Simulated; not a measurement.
## LuPO4 (zircon structure)

**The experiment.** The Crystallography Open Database holds a measured cell of tetragonal LuPO4 (space group I4_1/amd) at 298.15 K (2009, doi:10.2138/am.2009.2899): a, c = 6.790, 5.956 Å, 11.44 Å³/atom.

The computed numbers are results of r²SCAN, scalar-relativistic (no spin polarisation) in a plane-wave PAW code at 500 eV, Γ-centred 4×4×4 mesh, 0.05 eV Gaussian smearing. The datasets are the program's generated set soft_2.

```
CELL_PARAMETERS angstrom
-3.39806 3.39806 2.97733
3.39806 -3.39806 2.97733
3.39806 3.39806 -2.97733
ATOMIC_POSITIONS crystal
P 0.50000 0.50000 0.00000
P 0.25000 0.75000 0.50000
Lu 0.75000 0.25000 0.50000
Lu 0.00000 0.00000 0.00000
O 0.16131 0.33794 0.82337
O 0.58869 0.91206 0.67663
O 0.23543 0.91206 0.32337
O 0.51457 0.33794 0.17663
O 0.66206 0.83869 0.17663
O 0.08794 0.76457 0.67663
O 0.08794 0.41131 0.32337
O 0.66206 0.48543 0.82337
```

The start was a prototype's sites filled with these elements; the Crystallography Open Database holds the compound in this structure.

The cell above was scaled in volume, and shape and atoms were relaxed at each volume within its symmetry. Energies are counted from the cell above.

The cell is relaxed to zero pressure at this level.

```tsv
V (Å³/atom)	ΔE (meV/atom)	P from the stress (GPa)
11.001	9.94	7.27
11.230	2.37	3.40
11.460	0.00	0.01
11.689	2.14	-2.92
11.918	8.20	-5.46
12.262	23.44	-8.59
```

Problem. Do the energies and the pressures agree? Compare −ΔE/ΔV between neighbouring points (1 meV/Å³ = 0.1602 GPa) with the mean of their pressures.

Solution. 
```csv
interval (Å³/atom),−ΔE/ΔV (GPa),mean P (GPa)
11.00 to 11.23,5.3,5.3
11.23 to 11.46,1.7,1.7
11.46 to 11.69,-1.5,-1.5
11.69 to 11.92,-4.2,-4.2
11.92 to 12.26,-7.1,-7.0
```
They differ by 0.08 GPa at most.

Problem. What do the two routes give for V0, B0 and B0′?

Solution. A third-order Birch–Murnaghan fit of the energies: V0 = 11.46 Å³/atom, B0 = 157 GPa, B0′ = 6.2. A polynomial of P in ln V, with B = −dP/d ln V at P = 0: V0 = 11.46 Å³/atom, B0 = 158 GPa, B0′ = 6.0.

B0·V0 = 157.4 GPa × 11.46 Å³ = 11.26 eV/atom sets the scale: near the minimum ΔE ≈ ½ B0 V0 x², with x = V/V0 − 1, and a pressure of 1.6 GPa squeezes the volume by about 1 %. At the ends of the curve: x = −4.0 % predicts 9.0 meV/atom and the run gives 9.9; x = +7.0 % predicts 27.6 meV/atom and the run gives 23.4. The lopsidedness is anharmonic: atoms resist being pushed together more than being pulled apart.

**Comparison.** The computed cell (6.796, 5.955 Å, 11.46 Å³/atom) differs from the database's by +0.2 % in volume, about +0.1 % in length. Agreement this close is partly luck: the calculation is for a static lattice, the crystal has zero-point motion and thermal expansion, roughly 0.7 to 1.7 % in volume at 298.15 K by Grüneisen's rule, γ·3k_BT/(B0·V0) with γ of 1 to 2.5.

 Scalar-relativistic only: spin–orbit splittings of the heavy atoms' levels are missing.

Wall-clock times with 12 atoms in the input, where recorded: r2SCAN fixed-volume relaxation (5 runs), 20 to 25 s each; r2SCAN single point, 28 s. They ran on 4 threads of Arm Neoverse V2. Launch command: `dft run input.yaml --threads 4 --pin off --max-ram 8192MiB --backend cpu --events-out ev --progress --plain --runs-dir out`. Each time covers all that its run computed. The hosts were shared, and the program was a development build.
